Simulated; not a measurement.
Crystal: ScF3.

```
Sc F
1.0
     4.01245    0.00000    0.00000
     0.00000    4.01245    0.00000
     0.00000    0.00000    4.01245
Sc F
1 3
Direct
  0.00000 0.00000 0.00000
  0.00000 0.00000 0.50000
  0.00000 0.50000 0.00000
  0.50000 0.00000 0.00000
```

```yaml
Program: an electronic-structure code
Task: relaxation of cell and atoms
Functional: BLYP
Potentials_or_basis: built-in PAW
Cutoff: "420 eV (not typed: the program's choice for these potentials)"
k_mesh: 7 × 7 × 7
Occupations: fermi-dirac, width 0.05 eV
Spin: no spin polarisation
```

At the start: volume 16.15 Å³/atom.

Question: How do energy, volume and symmetry change on relaxing?

Answer: It ends after 9 steps and the volume is 17.07 Å³/atom (+5.7 %); space group Pm-3m (No. 221, to 0.05 Å).

Step by step:
| step | energy change (eV) | largest force (eV/Å) | volume (Å³) |
| --- | --- | --- | --- |
| 1 | 0.0000 | 0.0000 | 64.60 |
| 2 | -0.0400 | 0.0000 | 66.98 |
| 3 | -0.0403 | 0.0000 | 67.83 |
| 4 | -0.0402 | 0.0000 | 67.88 |
| 5 | -0.0589 | 0.0000 | 67.88 |
| 6 | -0.0581 | 0.0000 | 68.23 |
| 7 | -0.0591 | 0.0000 | 68.23 |
| 8 | -0.0590 | 0.0000 | 68.28 |
| 9 | -0.0594 | 0.0000 | 68.28 |

Final structure:
```
Sc F
1.0
     4.08715    0.00000    0.00000
     0.00000    4.08715    0.00000
     0.00000    0.00000    4.08715
Sc F
1 3
Direct
  0.00000 0.00000 0.00000
  0.00000 0.00000 0.50000
  0.00000 0.50000 0.00000
  0.50000 0.00000 0.00000
```

Caveat: the plane-wave basis is chosen anew once the cell has moved, so the energies of steps on either side of that aren't comparable; the pressure holds a Pulay correction of +0.7 GPa for the finite cutoff; the PAW data sets come from PBE, with cores solved anew for the run's functional, which leaves a small shift of forces and pressure.

The BLYP cell relaxation behind this (4 atoms in its input) took 11 s of wall time on 2 threads of Intel Xeon at 2.7 GHz, with a peak memory of 0.37 GiB. Command: `dft run input.yaml --threads 2 --pin off --max-ram 5632MiB --backend cpu --events-out ev --progress --plain --runs-dir out`. The host was shared, so the time is rough. The program was a development build.
